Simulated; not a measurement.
A relaxation computed with an electronic-structure code, from input to last step.

```yaml
crystal:
  lattice:
    - [5.3718739701, 0.0, 0.0]
    - [0.0, 4.9505855413, 0.0]
    - [-2.4930148831, 0.0, 4.7704465061]
  atoms:
    - { symbol: Ru, position: [0.5, 0.0, 0.0], spin: 1.11 }
    - { symbol: Ru, position: [0.5, 0.5, 0.5], spin: 1.11 }
    - { symbol: F, position: [0.38194326, 0.66719726, 0.12480779] }
    - { symbol: F, position: [0.85194733, 0.64468778, 0.61954609], spin: 0.24 }
    - { symbol: F, position: [0.14805267, 0.14468778, 0.88045391], spin: 0.24 }
    - { symbol: F, position: [0.61805674, 0.16719726, 0.37519221] }
    - { symbol: F, position: [0.38194326, 0.83280274, 0.62480779] }
    - { symbol: F, position: [0.85194733, 0.85531222, 0.11954609], spin: 0.24 }
    - { symbol: F, position: [0.14805267, 0.35531222, 0.38045391], spin: 0.24 }
    - { symbol: F, position: [0.61805674, 0.33280274, 0.87519221] }
basis:
  ecutwfc: 420
kpoints:
  mp_grid: { grid: [4, 4, 4] }
hamiltonian:
  xc: pbe
scf:
  occupations: { method: gaussian, width: 0.1 }
  lower_state_search: "off"
output:
  forces: true
  stress: true
  eigenvalues: true
  populations: true
magnetization:
  spin_polarized: true
relax:
  adjacent_minimum: "off"
  f_tol: 0.04
  max_steps: 70
  cell: { stress_tol: 0.4 }
```

```bash
dft run input.yaml --threads 1 --pin off --max-ram 2560MiB --backend cpu --events-out ev --progress --plain --runs-dir out
```

Level of theory: DFT PBE, scalar-relativistic, plane waves, PAW.

Of 11 frames 10 are shown, positions in Å and forces in eV/Å; the SCF threshold varies from step to step. Steps run on the plane waves of an earlier cell, with a Pulay correction in the pressure. The basis is chosen afresh for the last frame, the zero of the energies, and at times for earlier ones too; energy and pressure step there, also at an unchanged geometry. Here that happened at steps 5 (-7 meV/atom, 1.0 GPa), 8 (-5 meV/atom, 0.3 GPa), 11 (-2 meV/atom, 0.1 GPa); the frames before carry an error of that size.

```xyz
10
Lattice="5.3719 0.0000 0.0000 0.0000 4.9506 0.0000 -2.4930 0.0000 4.7704" Properties=species:S:1:pos:R:3:forces:R:3 pbc="T T T" step=1 free_energy_over_end_meV_per_atom=17.26 pressure_GPa=4.37
Ru    2.6859    0.0000    0.0000    0.0000    0.0000    0.0000
Ru    1.4394    2.4753    2.3852    0.0000    0.0000    0.0000
F     1.7406    3.3030    0.5954   -0.0522   -0.0317   -0.1057
F     3.0320    3.1916    2.9555    0.1680    0.0626    0.0740
F    -1.3997    0.7163    4.2002   -0.1680    0.0626   -0.0740
F     2.3848    0.8277    1.7898    0.0522   -0.0317    0.1057
F     0.4941    4.1229    2.9806   -0.0522    0.0317   -0.1057
F     4.2785    4.2343    0.5703    0.1680   -0.0626    0.0740
F    -0.1532    1.7590    1.8149   -0.1680   -0.0626   -0.0740
F     1.1383    1.6476    4.1751    0.0522    0.0317    0.1057
10
Lattice="5.5923 0.0000 0.0794 0.0000 5.0402 0.0000 -2.5248 0.0000 4.8299" Properties=species:S:1:pos:R:3:forces:R:3 pbc="T T T" step=2 free_energy_over_end_meV_per_atom=13.16 pressure_GPa=0.14
Ru    2.7961    0.0000    0.0397    0.0000    0.0000    0.0000
Ru    1.5337    2.5201    2.4547    0.0000    0.0000    0.0000
F     1.8503    3.3884    0.6688   -0.0286   -0.0076   -0.0431
F     3.1312    3.2173    3.0461    0.1021    0.0133    0.0579
F    -1.3261    0.6972    4.2781   -0.1021    0.0133   -0.0579
F     2.4796    0.8683    1.8256    0.0286   -0.0076    0.0431
F     0.5879    4.1718    3.0837   -0.0286    0.0076   -0.0431
F     4.3936    4.3429    0.6312    0.1021   -0.0133    0.0579
F    -0.0637    1.8228    1.8632   -0.1021   -0.0133   -0.0579
F     1.2172    1.6518    4.2406    0.0286    0.0076    0.0431
10
Lattice="5.5627 0.0000 0.0633 0.0000 5.0362 0.0000 -2.5254 0.0000 4.8239" Properties=species:S:1:pos:R:3:forces:R:3 pbc="T T T" step=3 free_energy_over_end_meV_per_atom=12.24 pressure_GPa=0.27
Ru    2.7813    0.0000    0.0316    0.0000    0.0000    0.0000
Ru    1.5186    2.5181    2.4436    0.0000    0.0000    0.0000
F     1.8347    3.3833    0.6559   -0.0113   -0.0052   -0.0267
F     3.1181    3.2113    3.0397    0.0494    0.0053    0.0317
F    -1.3435    0.6932    4.2594   -0.0494    0.0053   -0.0317
F     2.4652    0.8652    1.8193    0.0113   -0.0052    0.0267
F     0.5721    4.1710    3.0679   -0.0113    0.0052   -0.0267
F     4.3808    4.3430    0.6277    0.0494   -0.0053    0.0317
F    -0.0808    1.8249    1.8475   -0.0494   -0.0053   -0.0317
F     1.2026    1.6529    4.2312    0.0113    0.0052    0.0267
10
Lattice="5.5594 0.0000 0.0574 0.0000 5.0400 0.0000 -2.5291 0.0000 4.8218" Properties=species:S:1:pos:R:3:forces:R:3 pbc="T T T" step=4 free_energy_over_end_meV_per_atom=12.09 pressure_GPa=0.07
Ru    2.7797    0.0000    0.0287    0.0000    0.0000    0.0000
Ru    1.5151    2.5200    2.4396    0.0000    0.0000    0.0000
F     1.8339    3.3850    0.6509    0.0032   -0.0024   -0.0068
F     3.1164    3.2066    3.0429    0.0057   -0.0028    0.0083
F    -1.3507    0.6866    4.2471   -0.0057   -0.0028   -0.0083
F     2.4610    0.8650    1.8174   -0.0032   -0.0024    0.0068
F     0.5693    4.1750    3.0618    0.0032    0.0024   -0.0068
F     4.3810    4.3535    0.6320    0.0057    0.0028    0.0083
F    -0.0862    1.8334    1.8362   -0.0057    0.0028   -0.0083
F     1.1964    1.6550    4.2283   -0.0032    0.0024    0.0068
10
Lattice="5.5594 0.0000 0.0574 0.0000 5.0400 0.0000 -2.5291 0.0000 4.8218" Properties=species:S:1:pos:R:3:forces:R:3 pbc="T T T" step=5 free_energy_over_end_meV_per_atom=5.05 pressure_GPa=1.05
Ru    2.7797    0.0000    0.0287    0.0000    0.0000    0.0000
Ru    1.5151    2.5200    2.4396    0.0000    0.0000    0.0000
F     1.8339    3.3850    0.6509    0.0049   -0.0025   -0.0059
F     3.1164    3.2066    3.0429    0.0085   -0.0007    0.0090
F    -1.3507    0.6866    4.2471   -0.0085   -0.0007   -0.0090
F     2.4610    0.8650    1.8174   -0.0049   -0.0025    0.0059
F     0.5693    4.1750    3.0618    0.0049    0.0025   -0.0059
F     4.3810    4.3535    0.6320    0.0085    0.0007    0.0090
F    -0.0862    1.8334    1.8362   -0.0085    0.0007   -0.0090
F     1.1964    1.6550    4.2283   -0.0049    0.0025    0.0059
10
Lattice="5.7486 0.0000 0.1318 0.0000 5.0903 0.0000 -2.5509 0.0000 4.8222" Properties=species:S:1:pos:R:3:forces:R:3 pbc="T T T" step=7 free_energy_over_end_meV_per_atom=6.20 pressure_GPa=-0.05
Ru    2.8743    0.0000    0.0659    0.0000    0.0000    0.0000
Ru    1.5989    2.5451    2.4770    0.0000    0.0000    0.0000
F     1.9423    3.4257    0.6951    0.0059   -0.0063    0.0105
F     3.2059    3.1984    3.1037    0.0028   -0.0029    0.0026
F    -1.2835    0.6533    4.2613   -0.0028   -0.0029   -0.0026
F     2.5309    0.8805    1.8477   -0.0059   -0.0063   -0.0105
F     0.6668    4.2097    3.1062    0.0059    0.0063    0.0105
F     4.4813    4.4370    0.6926    0.0028    0.0029    0.0026
F    -0.0081    1.8919    1.8502   -0.0028    0.0029   -0.0026
F     1.2555    1.6646    4.2588   -0.0059    0.0063   -0.0105
10
Lattice="5.7486 0.0000 0.1318 0.0000 5.0903 0.0000 -2.5509 0.0000 4.8222" Properties=species:S:1:pos:R:3:forces:R:3 pbc="T T T" step=8 free_energy_over_end_meV_per_atom=1.24 pressure_GPa=0.20
Ru    2.8743    0.0000    0.0659    0.0000    0.0000    0.0000
Ru    1.5989    2.5451    2.4770    0.0000    0.0000    0.0000
F     1.9423    3.4257    0.6951    0.0068   -0.0065    0.0107
F     3.2059    3.1984    3.1037    0.0059   -0.0008    0.0038
F    -1.2835    0.6533    4.2613   -0.0059   -0.0008   -0.0038
F     2.5309    0.8805    1.8477   -0.0068   -0.0065   -0.0107
F     0.6668    4.2097    3.1062    0.0068    0.0065    0.0107
F     4.4813    4.4370    0.6926    0.0059    0.0008    0.0038
F    -0.0081    1.8919    1.8502   -0.0059    0.0008   -0.0038
F     1.2555    1.6646    4.2588   -0.0068    0.0065   -0.0107
10
Lattice="5.8374 0.0000 0.1682 0.0000 5.1033 0.0000 -2.5597 0.0000 4.8098" Properties=species:S:1:pos:R:3:forces:R:3 pbc="T T T" step=9 free_energy_over_end_meV_per_atom=1.79 pressure_GPa=0.09
Ru    2.9187    0.0000    0.0841    0.0000    0.0000    0.0000
Ru    1.6388    2.5517    2.4890    0.0000    0.0000    0.0000
F     1.9979    3.4314    0.7104    0.0015   -0.0058    0.0064
F     3.2491    3.1862    3.1262    0.0115    0.0031    0.0035
F    -1.2514    0.6345    4.2566   -0.0115    0.0031   -0.0035
F     2.5596    0.8797    1.8626   -0.0015   -0.0058   -0.0064
F     0.7181    4.2236    3.1153    0.0015    0.0058    0.0064
F     4.5290    4.4688    0.7214    0.0115   -0.0031    0.0035
F     0.0285    1.9172    1.8517   -0.0115   -0.0031   -0.0035
F     1.2797    1.6719    4.2675   -0.0015    0.0058   -0.0064
10
Lattice="5.8896 0.0000 0.1876 0.0000 5.1083 0.0000 -2.5666 0.0000 4.8011" Properties=species:S:1:pos:R:3:forces:R:3 pbc="T T T" step=10 free_energy_over_end_meV_per_atom=2.46 pressure_GPa=0.00
Ru    2.9448    0.0000    0.0938    0.0000    0.0000    0.0000
Ru    1.6615    2.5541    2.4944    0.0000    0.0000    0.0000
F     2.0308    3.4315    0.7177   -0.0010   -0.0004    0.0009
F     3.2746    3.1781    3.1364    0.0002   -0.0001   -0.0003
F    -1.2350    0.6239    4.2529   -0.0002   -0.0001    0.0003
F     2.5755    0.8774    1.8705    0.0010   -0.0004   -0.0009
F     0.7474    4.2309    3.1182   -0.0010    0.0004    0.0009
F     4.5579    4.4844    0.7359    0.0002    0.0001   -0.0003
F     0.0483    1.9302    1.8523   -0.0002    0.0001    0.0003
F     1.2922    1.6768    4.2711    0.0010    0.0004   -0.0009
10
Lattice="5.8896 0.0000 0.1876 0.0000 5.1083 0.0000 -2.5666 0.0000 4.8011" Properties=species:S:1:pos:R:3:forces:R:3 pbc="T T T" step=11 free_energy_over_end_meV_per_atom=0.00 pressure_GPa=0.11
Ru    2.9448    0.0000    0.0938    0.0000    0.0000    0.0000
Ru    1.6615    2.5541    2.4944    0.0000    0.0000    0.0000
F     2.0308    3.4315    0.7177   -0.0006   -0.0006    0.0009
F     3.2746    3.1781    3.1364    0.0022    0.0010    0.0005
F    -1.2350    0.6239    4.2529   -0.0022    0.0010   -0.0005
F     2.5755    0.8774    1.8705    0.0006   -0.0006   -0.0009
F     0.7474    4.2309    3.1182   -0.0006    0.0006    0.0009
F     4.5579    4.4844    0.7359    0.0022   -0.0010    0.0005
F     0.0483    1.9302    1.8523   -0.0022   -0.0010   -0.0005
F     1.2922    1.6768    4.2711    0.0006    0.0006   -0.0009
```

Time: 7.1 min on 1 thread of AMD EPYC 7R43 64-Core Processor (Zen 3) (shared host), peak memory 0.68 GiB.

The k mesh is coarse. The cell holds layers, and where no dispersion correction was added their binding is poorly described.